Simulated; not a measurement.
# MnAu (Pm-3m): further runs

One crystal, MnAu, is run at these levels: PBEsol; tasks: single point, band structure.

Program: an electronic-structure code. These are calculated values, not measurements. Logs are shortened: lines on timing, memory, paths and dates and some standing lists are left out, and cuts for length are marked.

### Step 1. The structure

It takes space group Pm-3m (No. 221, cubic). Conventional cell: a = 3.208 Å, b = 3.208 Å, c = 3.208 Å, α = 90.00°, β = 90.00°, γ = 90.00°. Au (site symmetry m-3m) has 8 Mn at 2.78 Å as nearest neighbours. Around Mn (site symmetry m-3m) lie 8 Au at 2.78 Å.

The cell comes from a database or a generator and needn't be the stable form of this composition.

### Step 2. Single point, PBEsol, collinear spin, ferromagnetic start, 15.51 Å³/atom (volume scaled by 0.94)

input.yaml

```yaml
crystal:
  lattice:
    - [3.1422752455, 0.0, 0.0]
    - [0.0, 3.1422752455, 0.0]
    - [0.0, 0.0, 3.1422752455]
  atoms:
    - { symbol: Au, position: [0.0, 0.0, 0.0] }
    - { symbol: Mn, position: [0.5, 0.5, 0.5], spin: 4.0 }
kpoints:
  mp_grid: { grid: [8, 8, 8] }
scf:
  occupations: { method: fermi_dirac, width: 0.05 }
hamiltonian:
  xc: pbesol
  pseudopotentials: { kind: all_electron, lapw: { basis_error: 0.0005 } }
magnetization:
  spin_polarized: true
output:
  forces: true
  stress: true
  eigenvalues: true
```

Potentials or basis: all-electron LAPW, scalar-relativistic.

The run is started by

```bash
dft run input.yaml --threads 2 --pin off --max-ram 6144MiB --backend cpu --events-out ev --progress --plain --runs-dir out
```

The program printed:

```text
Warning: RAYON_NUM_THREADS=2 ignored (pool sized by the plan → 2); use --threads N
LAPW: plane waves up to 8.639 Å⁻¹, error target 5.0e-4 eV per atom; small_component_spin mean_spin; Mn in spheres of 1.319 Å, 15 of its electrons in bands, Dirac shells []; Au in spheres of 1.402 Å, 43 of its electrons in bands, Dirac shells [] (how accurate: hamiltonian.pseudopotentials.lapw.basis_error, Limitations)
Engine: dft, aarch64-unknown-linux-gnu
Pseudopotentials: kind: all_electron
Pseudopotential: Au, LAPW, valence charge 43, lapw/all_electron/scalar/gaussian/Au, Koelling and Harmon's equation, gaussian nucleus
Pseudopotential: Mn, LAPW, valence charge 15, lapw/all_electron/scalar/gaussian/Mn, Koelling and Harmon's equation, gaussian nucleus
Functional definition: PBEsol
  exchange = pbesol_x
  correlation = pbesol_c
Crystal: 2 atoms, lattice volume = 31.026 Å³
Basis set: ecut = 284.31777053249243 eV, 341 PW (Γ), exchange–correlation at level 2
Bands: 38, of which v1, the nominal top of the filled ones, is band 29 counted from 1 (28 counted from 0)
Symmetry: 48 space group operations
Space group: Pm-3m (ITA 221), of the structure as read, at distance tolerance 3.1e-5 Å
Magnetic group: BNS 221.92 (UNI 1594), of the structure as read, at distance tolerance 3.1e-5 Å
k-points: 35 of 512
Non-local potential: Au, projectors of the file, none
Non-local potential: Mn, projectors of the file, none
Initial density: superposition of atomic densities (chi_scale 0.1, normalization cell, long waves kept (reshape's long-wave potential 0.00 eV rms))
Starting moments: Σ|m| = 4 μB on 1 of 2 sites
Initial wavefunctions: plane waves of lowest kinetic energy (no species holds an atomic orbital)
Functional: x = pbesol(κ = 0.804, μ = 0.12345679012345678), c = pbesol(β = 0.046)
iter 1 solved again at ethr=2.72e-3 eV; its pass at ethr=1.00e-1 eV (dr2=1.58e0 eV) is discarded
SCF iter   1: F=—  HF=-548581.661239 eV  |F-HF|=—  |Δ(HF+E_count)|=         —  Δρ=3.27e-2 (↑2.42e-2 ↓3.27e-2)  dr2=1.58e0  dr2_m=7.10e-3  M=3.848 μB ∫|m|=3.905 μB  β_m=0.30  ethr=2.72e-3  ⟨swp⟩=2.0  Hψ=16895  notcnv=0
Mixer restart at iter 1: flushing history
preconditioner: auto → Kerker (q_TF=auto, 3.028 Å⁻¹)  [metal: Δε(μ)=0.067 eV  Ē_g=11.694 eV  σ=0.050 eV  W_gap=0.30  n_scr=18 (ndim 8)  ℏωp=28.3 eV  f_vac=0.000  D(μ)=1.47/eV (n_scr^D=18)]
spin=Collinear: Kerker preconditioning applied to the charge; magnetization (m = ρ↑ − ρ↓) channel mixes plain (no charge-response kernel on spin).
iter 2 solved again at ethr=7.52e-5 eV; its pass at ethr=2.72e-3 eV (dr2=4.36e-2 eV) is discarded
SCF iter   2: F=—  HF=-548580.631629 eV  |F-HF|=—  |Δ(HF+E_count)|=    1.03e0  Δρ=7.67e-3 (↑5.42e-3 ↓7.67e-3)  dr2=4.36e-2  dr2_m=1.96e-3  M=3.902 μB ∫|m|=4.007 μB  β_m=0.30  ethr=7.52e-5  ⟨swp⟩=2.0  Hψ=13211  notcnv=0
SCF iter   3: F=—  HF=-548580.581059 eV  |F-HF|=—  |Δ(HF+E_count)|=         —  Δρ=6.20e-3 (↑5.35e-3 ↓6.20e-3)  dr2=4.90e-2  dr2_m=1.31e-3  M=3.905 μB ∫|m|=4.019 μB  β_m=0.42  ethr=7.52e-5  ⟨swp⟩=2.0  Hψ=7498  notcnv=0
the basis was enlarged: its passes take 1.5 MiB over the memory plan, 2 of 2 planned eigensolver slots
SCF iter   4: F=—  HF=-548580.571825 eV  |F-HF|=—  |Δ(HF+E_count)|=   9.23e-3  Δρ=4.27e-3 (↑3.48e-3 ↓4.27e-3)  dr2=2.32e-2  dr2_m=3.96e-4  M=3.898 μB ∫|m|=4.026 μB  β_m=0.49  ethr=7.52e-5  ⟨swp⟩=2.0  Hψ=7238  notcnv=0
SCF iter   5: F=—  HF=-548580.565531 eV  |F-HF|=—  |Δ(HF+E_count)|=   6.29e-3  Δρ=1.85e-3 (↑1.74e-3 ↓1.85e-3)  dr2=6.36e-3  dr2_m=4.37e-5  M=3.900 μB ∫|m|=4.043 μB  β_m=0.54  ethr=4.00e-5  ⟨swp⟩=2.0  Hψ=7283  notcnv=0
SCF iter   6: F=—  HF=-548580.565068 eV  |F-HF|=—  |Δ(HF+E_count)|=   4.63e-4  Δρ=9.16e-4 (↑8.75e-4 ↓9.16e-4)  dr2=1.84e-3  dr2_m=5.98e-7  M=3.898 μB ∫|m|=4.048 μB  β_m=0.74  ethr=1.10e-5  ⟨swp⟩=2.0  Hψ=7444  notcnv=0
SCF iter   7: F=—  HF=-548580.565095 eV  |F-HF|=—  |Δ(HF+E_count)|=   2.67e-5  Δρ=2.72e-4 (↑2.56e-4 ↓2.72e-4)  dr2=1.73e-4  dr2_m=7.81e-7  M=3.899 μB ∫|m|=4.051 μB  β_m=0.87  ethr=3.18e-6  ⟨swp⟩=2.0  Hψ=7452  notcnv=0
SCF iter   8: F=—  HF=-548580.565063 eV  |F-HF|=—  |Δ(HF+E_count)|=   3.17e-5  Δρ=5.69e-5 (↑4.24e-5 ↓5.69e-5)  dr2=2.03e-6  dr2_m=5.27e-8  M=3.901 μB ∫|m|=4.052 μB  β_m=0.94  ethr=2.98e-7  ⟨swp⟩=2.0  Hψ=7449  notcnv=0
SCF iter   9: F=—  HF=-548580.565063 eV  |F-HF|=—  |Δ(HF+E_count)|=   1.36e-7  Δρ=1.72e-5 (↑1.69e-5 ↓1.72e-5)  dr2=3.61e-7  dr2_m=3.82e-10  M=3.901 μB ∫|m|=4.052 μB  β_m=0.97  ethr=3.50e-9  ⟨swp⟩=2.4  Hψ=7511  notcnv=0
SCF iter  10: F=—  HF=-548580.565063 eV  |F-HF|=—  |Δ(HF+E_count)|=   3.84e-8  Δρ=5.70e-6 (↑5.70e-6 ↓5.39e-6)  dr2=4.01e-8  dr2_m=2.24e-10  M=3.901 μB ∫|m|=4.052 μB  β_m=0.98  ethr=6.22e-10  ⟨swp⟩=2.0  Hψ=7452  notcnv=0
SCF iter  11: F=-548580.565063 eV  HF=-548580.565063 eV  |F-HF|=3.49e-10  |Δ(HF+E_count)|=   1.26e-8  Δρ=9.90e-7 (↑9.90e-7 ↓9.63e-7)  dr2=9.16e-10  dr2_m=7.58e-12  M=3.901 μB ∫|m|=4.052 μB  ethr=6.91e-11  ⟨swp⟩=2.0  Hψ=7451  notcnv=0
SCF 1 converged in 11 iterations: F = -548580.565063 eV  dr2 = 9.16e-10
SCF converged after 11 iterations
Magnetization: 3.9007 μB (30.9504 up, 27.0496 down)
Absolute magnetization: 4.0519 μB (∫|ρ↑−ρ↓|)
Spin contamination: 0.1247 ħ² per cell (⟨S²⟩ above its minimum at these occupations)
Per-site moments (μB) at R_I (Å): [(0.06809897090327865, 1.4018359849497324), (3.7878141008889994, 1.3194541627858671)]
Free energy (F): -548580.565063 eV
Harris-Foulkes:  -548580.565063 eV  (|F-HF|=3.49e-10)
Internal energy: -548580.556002 eV  (E = F + TS)
E sigma→0 (E₀):  -548580.560533 eV
Entropy (-TS):   -0.009060 eV (-4.530 meV/atom)
Fermi energy:    21.300172 eV
--- Per-component energies (eV) ---
  E_band       = -4185.611418
  E_kinetic    = 621199.003105
  E_xc         = -11165.587504
  E_electrostatic = -1158613.971603  (all electrons and nuclei)
  E_smearing   = -0.009060  (= −TS)
  E_closure    = 0.000000  (closes the sum)
  E_atoms      = -548566.716174  (free atoms, spherical and without spin; not in F)
  Σ components = -548580.565063   (vs F -548580.565063, Δ=0.00e0)
  Basis errors (estimates in eV, not in F): energy 1.4e-4 per atom: plane waves 1.1e-4 (6.0e-5 summed), levels above the bands 4.1e-124, relativity 1.1e-8, radial functions 2.7e-5, core shells 3.5e-8; eigenvalues (radial functions only) 8.4e-7; not estimated: angular momenta, meshes, grids; target (lapw.basis_error) 5.0e-4; muffin-tin radii Mn 1.319 Å, Au 1.402 Å
--- Forces (eV/Å), atoms counted from 1 ---
  atom   1  Au    -0.00000000    -0.00000000     0.00000000
  atom   2  Mn    -0.00000000    -0.00000000     0.00000000
  max |Σ_I F_I| component: 3.02e-30 eV/Å
--- Stress (GPa, compression-positive) ---
        1.046693       0.000000       0.000000
        0.000000       1.046693       0.000000
        0.000000       0.000000       1.046693
  P = ⅓ Tr σ = 1.0467 GPa (10.467 kbar)
--- Band table (eV; the first three rows and the last of 70) ---
  k-point 0 ↑: bands = ["-302.0330", "-302.0330", "-302.0330", "-302.0084", "-302.0084", "-84.9582", "-59.7220", "-58.0095", "-57.9918", "-57.9918", "-57.9918", "-57.9777", "-57.9777", "-57.9777", "-36.3184", "-36.3184", "-36.3184", "-28.5790", "-28.5790", "-28.5790", "11.5090", "14.5862", "14.5862", "16.7629", "16.7629", "16.7629", "18.9860", "18.9860", "19.9749", "19.9749", "19.9749", "27.6411", "27.6411", "27.6411", "33.7272", "35.1499", "35.1499", "38.9983"]
  k-point 1 ↑: bands = ["-302.0330", "-302.0330", "-302.0330", "-302.0084", "-302.0084", "-84.9580", "-59.7217", "-58.0095", "-57.9918", "-57.9918", "-57.9918", "-57.9778", "-57.9777", "-57.9777", "-36.3243", "-36.3178", "-36.3178", "-28.5841", "-28.5789", "-28.5789", "11.7933", "14.6890", "14.7473", "16.7183", "16.7183", "16.8348", "18.8534", "19.0366", "19.7266", "19.7266", "19.8836", "26.0733", "28.2594", "28.2594", "34.2176", "34.9134", "36.5012", "38.8243"]
  k-point 2 ↑: bands = ["-302.0330", "-302.0330", "-302.0330", "-302.0084", "-302.0084", "-84.9577", "-59.7209", "-58.0096", "-57.9918", "-57.9918", "-57.9918", "-57.9778", "-57.9777", "-57.9777", "-36.3384", "-36.3164", "-36.3164", "-28.5963", "-28.5787", "-28.5787", "12.5820", "14.9692", "15.1736", "16.6107", "16.6107", "17.0284", "18.4998", "19.1521", "19.2188", "19.2188", "19.6432", "23.4196", "29.8557", "29.8557", "34.1820", "34.3908", "38.5605", "39.0351"]
  k-point 34 ↓: bands = ["-302.0195", "-302.0195", "-302.0195", "-301.9977", "-301.9977", "-84.8708", "-57.9886", "-57.9732", "-57.9732", "-57.9732", "-57.9612", "-57.9612", "-57.9612", "-55.7068", "-36.2550", "-36.2550", "-36.2550", "-24.6763", "-24.6763", "-24.6763", "15.2744", "15.2744", "15.2744", "18.3012", "18.3012", "19.7975", "19.7975", "19.7975", "23.4968", "23.4968", "24.7771", "28.4434", "28.4434", "28.4434", "28.7246", "29.3905", "29.3905", "29.3905"]
```

Run time: 21 s. Hardware: 2 threads of Arm Neoverse V1, shared host; peak memory 0.51 GiB.

What came out:

```
Free energy            : -548580.5651 eV
Pressure               : 1.0 GPa
Band gap on the k mesh : none (metal or under the smearing width)
Net moment             : 3.90 μB per cell
Absolute moment        : 4.05 μB per cell
Site moments           : Au +0.07; Mn +3.79 μB
```

### Step 3. Single point, PBEsol, collinear spin, ferromagnetic start, 15.84 Å³/atom (volume scaled by 0.96)

input.yaml: that of step 2 with these lines changed.

```diff
@@ -2,5 +2,5 @@
   lattice:
-    - [3.1422752455, 0.0, 0.0]
-    - [0.0, 3.1422752455, 0.0]
-    - [0.0, 0.0, 3.1422752455]
+    - [3.1644046735, 0.0, 0.0]
+    - [0.0, 3.1644046735, 0.0]
+    - [0.0, 0.0, 3.1644046735]
   atoms:
```

Potentials or basis: all-electron LAPW, scalar-relativistic.

The run is started by

```bash
dft run input.yaml --threads 2 --pin off --max-ram 6144MiB --backend cpu --events-out ev --progress --plain --runs-dir out
```

Wall time 20 s (2 threads of Arm Neoverse V1, shared host); peak memory 0.51 GiB.

Results (log left out):

```yaml
Free_energy: -548580.5636 eV
Pressure: -1.7 GPa
Band_gap_on_the_k_mesh: none (metal or under the smearing width)
Net_moment: 3.95 μB per cell
Absolute_moment: 4.10 μB per cell
Site_moments: Au +0.06; Mn +3.84 μB
```

### Step 4. Single point, PBEsol, collinear spin, ferromagnetic start, 16.17 Å³/atom (volume scaled by 0.98)

input.yaml: that of step 3 with these lines changed.

```diff
@@ -2,5 +2,5 @@
   lattice:
-    - [3.1644046735, 0.0, 0.0]
-    - [0.0, 3.1644046735, 0.0]
-    - [0.0, 0.0, 3.1644046735]
+    - [3.1862288437, 0.0, 0.0]
+    - [0.0, 3.1862288437, 0.0]
+    - [0.0, 0.0, 3.1862288437]
   atoms:
```

The run is started by

```bash
dft run input.yaml --threads 2 --pin off --max-ram 6144MiB --backend cpu --events-out ev --progress --plain --runs-dir out
```

Run time: 21 s. Hardware: 2 threads of Arm Neoverse V1, shared host; peak memory 0.51 GiB.

Results (log left out):

- Free energy: -548580.5516 eV
- Pressure: -4.0 GPa
- Band gap on the k mesh: none (metal or under the smearing width)
- Net moment: 4.00 μB per cell
- Absolute moment: 4.15 μB per cell
- Site moments: Au +0.06; Mn +3.89 μB

### Step 5. Single point, PBEsol, collinear spin, ferromagnetic start, 16.50 Å³/atom

input.yaml: that of step 4 with these lines changed.

```diff
@@ -2,5 +2,5 @@
   lattice:
-    - [3.1862288437, 0.0, 0.0]
-    - [0.0, 3.1862288437, 0.0]
-    - [0.0, 0.0, 3.1862288437]
+    - [3.20775807, 0.0, 0.0]
+    - [0.0, 3.20775807, 0.0]
+    - [0.0, 0.0, 3.20775807]
   atoms:
```

The run is started by

```bash
dft run input.yaml --threads 2 --pin off --max-ram 6144MiB --backend cpu --events-out ev --progress --plain --runs-dir out
```

It took 20 s on 2 threads of Arm Neoverse V1, shared host; peak memory 0.51 GiB.

Results (log left out):

- Free energy: -548580.5307 eV
- Pressure: -6.0 GPa
- Band gap on the k mesh: none (metal or under the smearing width)
- Net moment: 4.06 μB per cell
- Absolute moment: 4.21 μB per cell
- Site moments: Au +0.06; Mn +3.94 μB

### Step 6. Single point, PBEsol, collinear spin, ferromagnetic start, 16.83 Å³/atom (volume scaled by 1.02)

input.yaml: that of step 5 with these lines changed.

```diff
@@ -2,5 +2,5 @@
   lattice:
-    - [3.20775807, 0.0, 0.0]
-    - [0.0, 3.20775807, 0.0]
-    - [0.0, 0.0, 3.20775807]
+    - [3.22900212, 0.0, 0.0]
+    - [0.0, 3.22900212, 0.0]
+    - [0.0, 0.0, 3.22900212]
   atoms:
```

Potentials or basis: all-electron LAPW, scalar-relativistic.

The run is started by

```bash
dft run input.yaml --threads 2 --pin off --max-ram 6144MiB --backend cpu --events-out ev --progress --plain --runs-dir out
```

It took 20 s on 2 threads of Arm Neoverse V1, shared host; peak memory 0.51 GiB.

It converged, with:

* Free energy: -548580.5021 eV
* Pressure: -7.8 GPa
* Band gap on the k mesh: none (metal or under the smearing width)
* Net moment: 4.12 μB per cell
* Absolute moment: 4.25 μB per cell
* Site moments: Au +0.07; Mn +3.99 μB

### Step 7. Single point, PBEsol, collinear spin, ferromagnetic start, 17.16 Å³/atom (volume scaled by 1.04)

input.yaml: that of step 6 with these lines changed.

```diff
@@ -2,5 +2,5 @@
   lattice:
-    - [3.22900212, 0.0, 0.0]
-    - [0.0, 3.22900212, 0.0]
-    - [0.0, 0.0, 3.22900212]
+    - [3.2499702538, 0.0, 0.0]
+    - [0.0, 3.2499702538, 0.0]
+    - [0.0, 0.0, 3.2499702538]
   atoms:
```

The run is started by

```bash
dft run input.yaml --threads 2 --pin off --max-ram 6144MiB --backend cpu --events-out ev --progress --plain --runs-dir out
```

Wall time 22 s (2 threads of Arm Neoverse V1, shared host); peak memory 0.51 GiB.

It converged, with:

```
Free energy            : -548580.4665 eV
Pressure               : -9.4 GPa
Band gap on the k mesh : none (metal or under the smearing width)
Net moment             : 4.17 μB per cell
Absolute moment        : 4.30 μB per cell
Site moments           : Au +0.07; Mn +4.04 μB
```

### Step 8. Single point, PBEsol, collinear spin, ferromagnetic start, 17.49 Å³/atom (volume scaled by 1.06)

input.yaml: that of step 7 with these lines changed.

```diff
@@ -2,5 +2,5 @@
   lattice:
-    - [3.2499702538, 0.0, 0.0]
-    - [0.0, 3.2499702538, 0.0]
-    - [0.0, 0.0, 3.2499702538]
+    - [3.2706712594, 0.0, 0.0]
+    - [0.0, 3.2706712594, 0.0]
+    - [0.0, 0.0, 3.2706712594]
   atoms:
```

The run is started by

```bash
dft run input.yaml --threads 2 --pin off --max-ram 6144MiB --backend cpu --events-out ev --progress --plain --runs-dir out
```

It took 23 s on 2 threads of Arm Neoverse V1, shared host; peak memory 0.51 GiB.

It converged, with:

| Item | Value |
| --- | --- |
| Free energy | -548580.4246 eV |
| Pressure | -10.9 GPa |
| Band gap on the k mesh | none (metal or under the smearing width) |
| Net moment | 4.21 μB per cell |
| Absolute moment | 4.34 μB per cell |
| Site moments | Au +0.07; Mn +4.08 μB |

(Continued in part 2 of 2.)
